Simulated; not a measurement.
# Structure search for CsGeBr3

All numbers below come from DFT PBE, scalar-relativistic, plane waves, PAW. Settings: cutoff 420 eV, Γ-centred meshes spaced at most about 0.3 Å⁻¹, and about 0.25 Å⁻¹ or finer for metals (2π included), Gaussian smearing. No spin polarisation.

Formation energies are uncorrected and refer to the elements' standard structures at the same level. The references include crystalline Br.

Temperature and zero-point effects are left out. Only the structures computed here compete, so a lower one can exist. Kohn–Sham gaps at this level usually fall short of measured ones. The zero gap of P6/mmm may come from the functional, which often closes small gaps. The reference form of Br is held partly by dispersion forces, which this level lacks.

Invented guesses and database cells were relaxed alike, and ends that match in structure were merged. ΔE counts from the first row. Coordination counts Br atoms around Cs and Ge (those within 1.25 times the shortest such distance or 1.15 times the sum of covalent radii; the shortest distance is added where it is long for a bond). The ends were matched against large subsets of the Crystallography Open Database and the Materials Project, so a missing match doesn't prove that a structure is unreported.

| # | reached from | type and space group | atoms | Å³/atom | coordination | ΔE (meV/atom) | gap on mesh (eV) | in databases |
| --- | --- | --- | --- | --- | --- | --- | --- | --- |
| 1 | a Materials Project cell | R3m (No. 160) | 5 | 38.3 | Cs 12, Ge 3 | 0 | 1.43 | Materials Project |
| 2 | a Materials Project cell | cubic perovskite, Pm-3m (No. 221) | 5 | 35.3 | Cs 12, Ge 6 | 18 | 0.75 | Materials Project |
| 3 | random cell | P6/mmm (No. 191) | 5 | 47.2 | Cs 12 from 4.6 Å, Ge 6 from 3.2 Å | 950 | 0.00 | no match |

The lowest: Space group R3m (No. 160), trigonal, a = 8.033 Å, c = 10.286 Å. Around Cs lie 12 Br at 4.02–4.23 Å; around Ge lie 3 Br at 2.57 Å and 3 Br at 3.22 Å; Br has 1 Ge at 2.57 Å, 1 Ge at 3.22 Å, 2 Br at 3.83 Å, 4 Cs at 4.02–4.23 Å and 6 Br at 4.14–4.21 Å. Its energy over the elements is −1.140 eV/atom. A negative formation energy is needed for stability but isn't enough: competing phases decide. Materials Project cells can be hypothetical, and an observed structure of this formula, if there is one, may be missing.

```cif
data_structure
_symmetry_space_group_name_H-M 'R3m:H'
_symmetry_Int_Tables_number 160
_cell_length_a 8.0326
_cell_length_b 8.0326
_cell_length_c 10.2863
_cell_angle_alpha 90.000
_cell_angle_beta 90.000
_cell_angle_gamma 120.000
_cell_volume 574.78
loop_
_atom_site_label
_atom_site_type_symbol
_atom_site_symmetry_multiplicity
_atom_site_Wyckoff_symbol
_atom_site_fract_x
_atom_site_fract_y
_atom_site_fract_z
_atom_site_occupancy
Cs1 Cs 3 a 0.33333 0.66667 0.66458 1
Ge1 Ge 3 a 0.33333 0.66667 0.14240 1
Br1 Br 9 b 0.01573 0.50786 0.01479 1
```

The second: Space group Pm-3m (No. 221), cubic, a = 5.608 Å. Around Cs lie 12 Br at 3.97 Å; Ge has 6 Br at 2.80 Å; around Br lie 2 Ge at 2.80 Å, 4 Cs at 3.97 Å and 8 Br at 3.97 Å. Counting Br atoms around Cs and Ge, the first has Cs 12, Ge 3 and the second has Cs 12, Ge 6. Cells relaxed within their symmetry can be saddle points. Some structure types and database cells were kept out of the candidates from the start, so a known form may be missing.
